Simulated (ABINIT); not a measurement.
# PtS (P4_2/mmc) in ABINIT: notebook, part 2 of 2

ABINIT 10.8.3 (patched build).

## (3) Band structure, LDA

run.abi reads:

```
ndtset 2

pp_dirpath "./"
pseudos "Pt.LDA_PW-JTH.xml, S.LDA_PW-JTH.xml"

acell 3.49446173 3.49446173 6.11629389 Angstrom
rprim
     1.0000000000     0.0000000000     0.0000000000
     0.0000000000     1.0000000000     0.0000000000
     0.0000000000     0.0000000000     1.0000000000
ntypat 2
znucl 78 16
natom 4
typat 1 1 2 2
xred
     0.0000000000     0.5000000000     0.0000000000
     0.5000000000     0.0000000000     0.5000000000
     0.0000000000     0.0000000000     0.2500000000
     0.0000000000     0.0000000000     0.7500000000

ecut 544.227725 eV
pawecutdg 40.0

ixc 7

occopt 3
tsmear 0.00183747

nstep 100

iomode 3
prtwf 0
prteig 0
prtebands 0
enunit 1
prtden1 1

kptopt1 1
ngkpt1 8 8 5
nshiftk1 1
shiftk1 0.0 0.0 0.0
nband1 20
tolvrs1 1.0e-9

iscf2 -2
getden2 1
nband2 26
nbdbuf2 4
tolwfr2 1.0e-11
kptopt2 -7
ndivsm2 5
prteig2 1
kptbounds2
     0.0000000000     0.0000000000     0.0000000000
     0.0000000000     0.5000000000     0.0000000000
     0.5000000000     0.5000000000     0.0000000000
     0.0000000000     0.0000000000     0.0000000000
     0.0000000000     0.0000000000     0.5000000000
     0.0000000000     0.5000000000     0.5000000000
     0.5000000000     0.5000000000     0.5000000000
     0.0000000000     0.0000000000     0.5000000000
```

Potentials or basis: JTH PAW LDA v2.0.

On the command line:

```bash
abinit run.abi > log 2>&1
```

run.abo:

```text
.Version 10.8.3 of ABINIT
 DATASET    1 : space group P4_2/m m c (#131); Bravais tP (primitive tetrag.)
================================================================================
 Values of the parameters that define the memory need for DATASET  1.
     intxc =       0    ionmov =       0      iscf =      17    lmnmax =      18
     lnmax =       6     mgfft =      48  mpssoang =       3    mqgrid =    3291
     natom =       4  nloc_mem =       2    nspden =       1   nspinor =       1
    nsppol =       1      nsym =      16    n1xccc =       1    ntypat =       2
    occopt =       3   xclevel =       1
       mpw =        2169          nfft =       43200          nkpt =          45
 PAW method is used; the additional fine FFT grid is defined by:
   mgfftf=        72    nfftf =    115200
================================================================================
================================================================================

 DATASET    2 : space group P4_2/m m c (#131); Bravais tP (primitive tetrag.)
[... 1385 lines left out ...]
  16.59004   16.59032

== END DATASET(S) ==============================================================
================================================================================

 -outvars: echo values of variables after computation  --------
            acell      6.6035756272E+00  6.6035756272E+00  1.1558120358E+01 Bohr
           etotal1    -7.5175421758E+01
            fcart1    -0.0000000000E+00 -0.0000000000E+00  7.5076826412E-31
                      -0.0000000000E+00 -0.0000000000E+00  7.5076826412E-31
                      -4.7783864364E-31  4.7783864364E-31 -8.8727158487E-31
                       4.7783864364E-31 -4.7783864364E-31 -6.1426494337E-31
           strten1     1.6702018201E-04  1.6702018201E-04  2.2325959574E-04
                       0.0000000000E+00  0.0000000000E+00  0.0000000000E+00
           xangst      0.0000000000E+00  1.7472308650E+00  0.0000000000E+00
                       1.7472308650E+00  0.0000000000E+00  3.0581469450E+00
                       0.0000000000E+00  0.0000000000E+00  1.5290734725E+00
                       0.0000000000E+00  0.0000000000E+00  4.5872204175E+00
             xred      0.0000000000E+00  5.0000000000E-01  0.0000000000E+00
                       5.0000000000E-01  0.0000000000E+00  5.0000000000E-01
                       0.0000000000E+00  0.0000000000E+00  2.5000000000E-01
                       0.0000000000E+00  0.0000000000E+00  7.5000000000E-01
 Calculation completed.
```

Hardware: 1 thread of Intel Xeon 6975P-C (Granite Rapids), shared host.

What came out:

```
Free energy             : -2045.6274 eV
Pressure                : -5.5 GPa
Band gap on the k mesh  : 0.26 eV, direct
Band gap along the path : 0.26 eV, direct
```

Levels at the corners of the path, in eV from the valence-band top:
| point | band 13 | band 14 | band 15 | band 16 | band 17 | band 18 | band 19 | band 20 |
| --- | --- | --- | --- | --- | --- | --- | --- | --- |
| Γ | -2.14 | -1.95 | -1.84 | -1.47 | 3.34 | 3.34 | 3.42 | 5.09 |
| X | -2.10 | -0.95 | -0.43 | -0.36 | 1.23 | 2.56 | 2.68 | 4.83 |
| M | -2.38 | -1.89 | 0.00 | 0.00 | 0.26 | 1.22 | 4.12 | 5.71 |
| Γ | -2.14 | -1.95 | -1.84 | -1.47 | 3.34 | 3.34 | 3.42 | 5.09 |
| Z | -1.99 | -1.99 | -0.34 | -0.34 | 1.42 | 1.42 | 5.49 | 5.49 |
| R | -2.01 | -1.88 | -1.84 | -0.53 | 1.95 | 3.38 | 3.72 | 5.48 |
| A | -1.14 | -1.14 | -0.20 | -0.20 | 1.55 | 1.55 | 3.25 | 3.25 |
| Z | -1.99 | -1.99 | -0.34 | -0.34 | 1.42 | 1.42 | 5.49 | 5.49 |

Caveat: spin-orbit coupling is left out, which moves the levels of the heavy elements; the atomic spheres overlap.

## (4) Band structure, PBEsol

Edit run.abi of step 3 so:

```diff
@@ -3,3 +3,3 @@
 pp_dirpath "./"
-pseudos "Pt.LDA_PW-JTH.xml, S.LDA_PW-JTH.xml"
+pseudos "Pt.GGA_PBE-JTH.xml, S.GGA_PBE-JTH.xml"
 
@@ -22,4 +22,5 @@
 pawecutdg 40.0
+pawxcdev 0
 
-ixc 7
+ixc -116133
```

Potentials or basis: JTH PAW PBE v2.0.

On the command line:

```bash
abinit run.abi > log 2>&1
```

It converged, with:

```yaml
Free_energy: -2035.6371 eV
Pressure: -1.8 GPa
Band_gap_on_the_k_mesh: 0.29 eV, direct
Band_gap_along_the_path: 0.29 eV, direct
```

Stress tensor (GPa, compression positive):
```
-1.58  0.00  0.00
 0.00 -1.58  0.00
 0.00  0.00 -2.31
```

Levels at the corners of the path, in eV from the valence-band top:
| point | band 13 | band 14 | band 15 | band 16 | band 17 | band 18 | band 19 | band 20 |
| --- | --- | --- | --- | --- | --- | --- | --- | --- |
| Γ | -2.14 | -1.93 | -1.83 | -1.45 | 3.35 | 3.35 | 3.49 | 5.14 |
| X | -2.10 | -0.95 | -0.43 | -0.35 | 1.27 | 2.57 | 2.70 | 4.90 |
| M | -2.38 | -1.89 | 0.00 | 0.00 | 0.29 | 1.24 | 4.14 | 5.75 |
| Γ | -2.14 | -1.93 | -1.83 | -1.45 | 3.35 | 3.35 | 3.49 | 5.14 |
| Z | -1.99 | -1.99 | -0.33 | -0.33 | 1.43 | 1.43 | 5.54 | 5.54 |
| R | -2.01 | -1.88 | -1.82 | -0.53 | 1.98 | 3.39 | 3.76 | 5.52 |
| A | -1.13 | -1.13 | -0.21 | -0.21 | 1.56 | 1.56 | 3.28 | 3.28 |
| Z | -1.99 | -1.99 | -0.33 | -0.33 | 1.43 | 1.43 | 5.54 | 5.54 |

Caveat: the PAW data sets were made with another functional, which shifts forces and pressure a little; spin-orbit coupling is left out, which moves the levels of the heavy elements; the atomic spheres overlap. A hybrid or GW would open this gap; PBEsol tends to underestimate it.

## (5) Band structure, r2SCAN

Edit run.abi of step 4 so:

```diff
@@ -20,7 +20,8 @@
 
-ecut 544.227725 eV
-pawecutdg 40.0
+ecut 653.073270 eV
+pawecutdg 46.0
+
+ixc -497498
+usekden 1
 pawxcdev 0
-
-ixc -116133
 
@@ -37,2 +38,3 @@
 prtden1 1
+prtkden1 1
 
@@ -43,3 +45,3 @@
 nband1 20
-tolvrs1 1.0e-9
+tolvrs1 1.0e-7
 
@@ -47,2 +49,3 @@
 getden2 1
+getkden2 1
 nband2 26
```

On the command line:

```bash
abinit run.abi > log 2>&1
```

Results (log left out):

| Item | Value |
| --- | --- |
| Free energy | 726.5949 eV |
| Pressure | 0.7 GPa |
| Band gap on the k mesh | 0.64 eV, direct |
| Band gap along the path | 0.64 eV, direct |

Stress tensor (GPa, compression positive):
```
0.60 0.00 0.00
0.00 0.60 0.00
0.00 0.00 0.84
```

Levels at the corners of the path, in eV from the valence-band top:
```csv
point,band 14,band 15,band 16,band 17,band 18,band 19
Γ,-1.92,-1.84,-1.45,3.67,3.67,4.11
X,-0.93,-0.43,-0.31,1.67,2.88,3.05
M,-1.91,0.00,0.00,0.64,1.69,4.54
Γ,-1.92,-1.84,-1.45,3.67,3.67,4.11
Z,-2.00,-0.30,-0.30,1.71,1.71,6.16
R,-1.89,-1.82,-0.52,2.34,3.71,4.23
A,-1.09,-0.21,-0.21,1.94,1.94,3.75
Z,-2.00,-0.30,-0.30,1.71,1.71,6.16
```

Caveat: totals of a meta-GGA on PAW files have another zero than those of a GGA; the PAW data sets were made with another functional, which shifts forces and pressure a little; spin-orbit coupling is left out, which moves the levels of the heavy elements; the atomic spheres overlap. r2SCAN opens gaps a little over a GGA but as a rule still falls short of measured ones.

## (6) Overview

| level | potentials or basis | cutoff (eV) | fine-grid cutoff | gap on the mesh (eV) | pressure (GPa) |
| --- | --- | --- | --- | --- | --- |
| PBE | JTH PAW PBE v2.0 | 544 | 1088.46 eV | 0.33 | 3.6 |
| LDA | JTH PAW LDA v2.0 | 544 | 1088.46 eV | 0.26 | -5.5 |
| PBEsol | JTH PAW PBE v2.0 | 544 | 1088.46 eV | 0.29 | -1.8 |
| r2SCAN | JTH PAW PBE v2.0 | 653 | 1251.72 eV | 0.64 | 0.7 |

Alike in all rows: task band structure; no spin polarisation; cell as given; k mesh 8 × 8 × 5; smearing fermi-dirac 0.05 eV.

Caveats: spin-orbit coupling is left out, which moves the levels of the heavy elements; the atomic spheres overlap; the PAW data sets were made with another functional, which shifts forces and pressure a little (some runs); totals of a meta-GGA on PAW files have another zero than those of a GGA (some runs).

Absolute energies hang on the potentials; compare differences alone.
